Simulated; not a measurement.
# Cs2PdCl4 (P4/mmm): one cell, many starting occupations (series 2)

Task: map the metastable states of Cs2PdCl4 (P4/mmm) by varying the start. Cell and atoms stay fixed.

Method: DFT PBE+U (U_eff = 4 eV on Pd d), plane waves, PAW.

### 1 The system as given

Symmetry: P4/mmm, No. 123, tetragonal system. Conventional cell: a = 7.416 Å, b = 7.416 Å, c = 4.679 Å, α = 90.00°, β = 90.00°, γ = 90.00°. Cs (site symmetry mmm) has 8 Cl at 3.53 Å as nearest neighbours. Around Pd (site symmetry 4/mmm) lie 4 Cl at 2.32 Å. Cl (site symmetry m2m) is surrounded by 1 Pd at 2.32 Å.

Coordinates:

```xyz
7
Lattice="7.4158 0.0000 0.0000 0.0000 7.4158 0.0000 0.0000 0.0000 4.6792" Properties=species:S:1:pos:R:3 pbc="T T T"
Cs    0.0000    3.7079    2.3396
Cs    3.7079    0.0000    2.3396
Pd    0.0000    0.0000    0.0000
Cl    1.6389    1.6389    0.0000
Cl    5.7769    1.6389    0.0000
Cl    5.7769    5.7769    0.0000
Cl    1.6389    5.7769    0.0000
```

Magnetic order typed: ferromagnetic.

The runs: random orbitals: single harmonics, second filling; random orbitals: fully mixed, first filling; random orbitals: single harmonics, first filling; random orbitals: fully mixed, one electron more; random orbitals: drawn by pairs, second filling.

An earlier series on this cell reached its lowest free state from «random orbitals: fully mixed, first filling», perhaps among other starts (it ended without moments).

### 2 Random orbitals: single harmonics, second filling

Contents of input.yaml:

```yaml
crystal:
  lattice:
    - [7.41579957, 0.0, 0.0]
    - [0.0, 7.41579957, 0.0]
    - [0.0, 0.0, 4.67919973]
  atoms:
    - { symbol: Cs, position: [0.0, 0.5, 0.5] }
    - { symbol: Cs, position: [0.5, 0.0, 0.5] }
    - { symbol: Pd, position: [0.0, 0.0, 0.0], spin: 0.3 }
    - { symbol: Cl, position: [0.221, 0.221, 0.0] }
    - { symbol: Cl, position: [0.779, 0.221, 0.0] }
    - { symbol: Cl, position: [0.779, 0.779, 0.0] }
    - { symbol: Cl, position: [0.221, 0.779, 0.0] }
basis:
  ecutwfc: 420
  ecutrho_ratio: 4
kpoints:
  mp_grid: { grid: [3, 3, 4] }
hamiltonian:
  xc: pbe
  hubbard:
    sites:
      - { site: 2, l: d, u_eff: 4.0, starting_ns: [{ spin: up, occupation_matrix: s2up }, { spin: down, occupation_matrix: s2down }] }
    occupation_matrices:
      s2up:
        matrix:
          - [0.97, 0.0, 0.0, 0.0, 0.0]
          - [0.0, 0.02, 0.0, 0.0, 0.0]
          - [0.0, 0.0, 0.97, 0.0, 0.0]
          - [0.0, 0.0, 0.0, 0.97, 0.0]
          - [0.0, 0.0, 0.0, 0.0, 0.97]
      s2down:
        matrix:
          - [0.97, 0.0, 0.0, 0.0, 0.0]
          - [0.0, 0.97, 0.0, 0.0, 0.0]
          - [0.0, 0.0, 0.97, 0.0, 0.0]
          - [0.0, 0.0, 0.0, 0.97, 0.0]
          - [0.0, 0.0, 0.0, 0.0, 0.02]
    ns_hold: { iters: 5 }
scf:
  occupations: { method: gaussian, width: 0.05 }
  lower_state_search: "off"
  max_iter: 150
output:
  forces: true
  stress: true
  eigenvalues: true
  populations: true
  hubbard: { sites: [{ site: 2, l: d }] }
magnetization:
  spin_polarized: true
```

The typed matrices put 0.97 on the chosen orbitals and 0.02 on the others, and are held for 5 cycles.

Launch:

```console
$ dft run input.yaml --threads 4 --pin off --max-ram 6144MiB --backend cpu --events-out ev --progress --plain --runs-dir out
```

The program printed, cut to the lines that bear on the results:

```text
Warning: crystal.symmetry: narrowed to the stabiliser of the occupation matrices — unitary ops 16 → 8; lowered by the specified shell (site 2, l: d); largest admitted image defect 4.4e-16, smallest excluded 9.5e-1 — at a splitting's scale: the group the occupation matrices' own texture admits
Warning: RAYON_NUM_THREADS=4 ignored (pool sized by the plan → 4); use --threads N
Cs: projections on atomic orbitals take those of the free atom [Kr 4d10] 5s2 5p6 6s1, of charge +0.00 (hamiltonian.pseudopotentials.projection_atoms); the dataset's partial waves leave at most 8.5e-6 of an orbital's norm unspanned inside its sphere
Pd: projections on atomic orbitals take those of the free atom [Ar 3d10] 4s2 4p6 4d10, of charge +0.00 (hamiltonian.pseudopotentials.projection_atoms); the dataset's partial waves leave at most 1.0e-5 of an orbital's norm unspanned inside its sphere
Cl: projections on atomic orbitals take those of the free atom [Ne] 3s2 3p5, of charge +0.00 (hamiltonian.pseudopotentials.projection_atoms); the dataset's partial waves leave at most 2.1e-7 of an orbital's norm unspanned inside its sphere
[...]
Pseudopotentials: kind: paw
[...]
WARN: the starting moments were not kept: the SCF closed with an absolute magnetisation of 1.8e-6 μB, where they sum to 0.3 μB in size (1 site). That is at most 0.1 of that sum. Measured as dr2_m measures the in/out step, that magnetisation stands 2.1e-13 eV from none, at or under the [...]
WARN: hamiltonian.hubbard: on 1 of 2 specified blocks the occupation matrix of this SCF's result fails the test of the specified filling. At site 2 ↑ (sites count from 0 in the list of atoms of the cell that this SCF solves) the least filled combination of the orbitals specified full has [...]
  P = ⅓ Tr σ = 1.1158 GPa (11.158 kbar)
--- Band table (eV; the first three rows and the last of 24) ---
[...]
Occupation matrices written to <dir>
--- Löwdin populations: 7 sites ---
  site symbol       q [e]    m [muB]
     0     Cs      8.2143    -0.0000
     1     Cs      8.2143    -0.0000
     2     Pd     17.0165    -0.0000
     3     Cl      7.5526     0.0000
     4     Cl      7.5526     0.0000
     5     Cl      7.5526     0.0000
     6     Cl      7.5526     0.0000
  spilling = 0.005381 (of n_electrons = 64.000000)
--- Occupation matrices: 1 shell (run DFT+U table (all-electron-ortho-atomic); ε = 3.97e-4) ---
  Pd2 d_4D: site group D4h (4/mmm)
  Pd2 d_4D up     Tr n = 4.5136  λ = 0.550 0.982 0.992 0.995 0.995  [xy 1.00 B2g(1.00) | z2 1.00 A1g(1.00) | x2-y2 1.00 B1g(1.00) | 2× xz 0.50 Eg(1.00)]
  Pd2 d_4D dn     Tr n = 4.5136  λ = 0.550 0.982 0.992 0.995 0.995  [xy 1.00 B2g(1.00) | z2 1.00 A1g(1.00) | x2-y2 1.00 B1g(1.00) | 2× xz 0.50 Eg(1.00)]
  specified occupation → Pd2 d_4D up: matrix, ‖Δ‖_F = 1.0621, Tr Δ = -0.6136, displaced = 0.7272, d_λ = 0.5313; orbital distance = 1.4142
  specified occupation → Pd2 d_4D dn: matrix, ‖Δ‖_F = 0.5313, Tr Δ = -0.6136, displaced = 0.3068, d_λ = 0.5313; orbital distance = 0.0000
  Tr n, λ and their labels are of the run-group-symmetrised matrices; stabiliser: 32 of 32 elements of G0×{1,Θ} (closed), max defect 1.7e-7 at τ = 8.4e-5
```

Wall time 12 s (4 threads of Intel Xeon Platinum 8259CL at 2.50GHz (Skylake/Cascade Lake), shared host); peak memory 0.85 GiB.

End state: a gap on the mesh of 2.60 eV, pressure 1.1 GPa, no moment over 0.05 μB in any sphere, largest force component 0.15 eV/Å, 8 symmetry operations imposed. The program reports that the typed filling wasn't kept.

How the shells are filled (orbitals counted by the eigenvalues of the occupation matrices):

```
         shell  channel  electrons  over 0.8  0.2 to 0.8  under 0.2
Pd 4d (atom 3)       up       4.51         4           1          0
Pd 4d (atom 3)     down       4.51         4           1          0
```

(Continued in part 2 of 3.)
